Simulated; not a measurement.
**RbCl at 2 GPa: from Born charge to LO–TO splitting and polaron coupling**

All numbers below come from DFT PBE, scalar-relativistic, plane waves, PAW. Settings: 420 eV plane-wave cutoff, Γ-centred 6×6×6 mesh, fixed occupations. No spin polarisation. Phonons by linear response, acoustic sum rule imposed.

The cell, relaxed at 2 GPa:
```cif
data_structure
_symmetry_space_group_name_H-M 'P 1'
_symmetry_Int_Tables_number 1
_cell_length_a 3.8759
_cell_length_b 3.8759
_cell_length_c 3.8759
_cell_angle_alpha 90.000
_cell_angle_beta 90.000
_cell_angle_gamma 90.000
_cell_volume 58.23
loop_
_atom_site_label
_atom_site_type_symbol
_atom_site_fract_x
_atom_site_fract_y
_atom_site_fract_z
_atom_site_occupancy
Rb1 Rb 0.00000 0.00000 0.00000 1
Cl1 Cl 0.50000 0.50000 0.50000 1
```

Linear response gives ν_TO = 112.1 cm⁻¹, Born charges ±1.235 e (positive on Rb) and ε∞ = 2.711. The primitive cell holds 58.226 Å³, and the masses are 85.468 and 35.450 amu.

**Question.** Find ν_LO and the static dielectric constant.

**Answer.** The long-wave field adds a restoring force: ω_LO² − ω_TO² = Z*²e²/(ε_vac ε∞ μV). In these units ν_LO² − ν_TO² = 4.92064×10⁷ Z*²/(μ V ε∞) cm⁻², with μ = m₁m₂/(m₁ + m₂) = 25.057 amu: 18987 cm⁻². So ν_LO = √(112.1² + 18987) = 177.6 cm⁻¹, and the run gives 177.6. Lyddane–Sachs–Teller then gives ε0 = ε∞ (ν_LO/ν_TO)² = 6.81, against 6.81 in the run (it forms both from the same three quantities, so the match checks the arithmetic only). Between ν_TO and ν_LO the dielectric function is negative and an undamped crystal reflects fully: a reststrahlen band from 56.3 to 89.2 μm.

**Question.** What do the Clausius–Mossotti polarisability and the Szigeti charge come to?

**Answer.** With the Lorentz local field, α = (3V/4π)(ε∞ − 1)/(ε∞ + 2) = 5.05 Å³ for the pair, and e_S = 3Z*/(ε∞ + 2) = 0.79 e. The Born charge includes the electrons' response to the dipole's own local field, and e_S takes that enhancement out. The Lorentz field assumes point-like polarisable ions, a fair picture at this small ε∞.

**Question.** How strongly does a slow electron couple to the LO mode?

**Answer.** For one isotropic parabolic band, Fröhlich's constant is α_F = (1/ε∞ − 1/ε0) √(m* Ry/ħω_LO), with Ry = 13.606 eV, ħω_LO = 22.0 meV and m* in free-electron masses: α_F = 0.2220 × 24.86 × √m* = 5.52 √m*. The band mass isn't part of this run; for m* = 0.1, 0.3 and 1 it gives 1.75, 3.02, 5.52. In weak coupling the polaron lies α_F ħω_LO below the band edge (67 meV at m* = 0.3) with a mass m*(1 + α_F/6); past α_F of about 5 or 6 that expansion fails. A semilocal functional's ε∞ tends to be too large, which taken alone lowers α_F.

This CsCl-type form isn't the usual stable structure of the compound at low pressure.

Cost: the PBE phonon run behind this took 16 s on one thread (processor not recorded). The program was a development build.
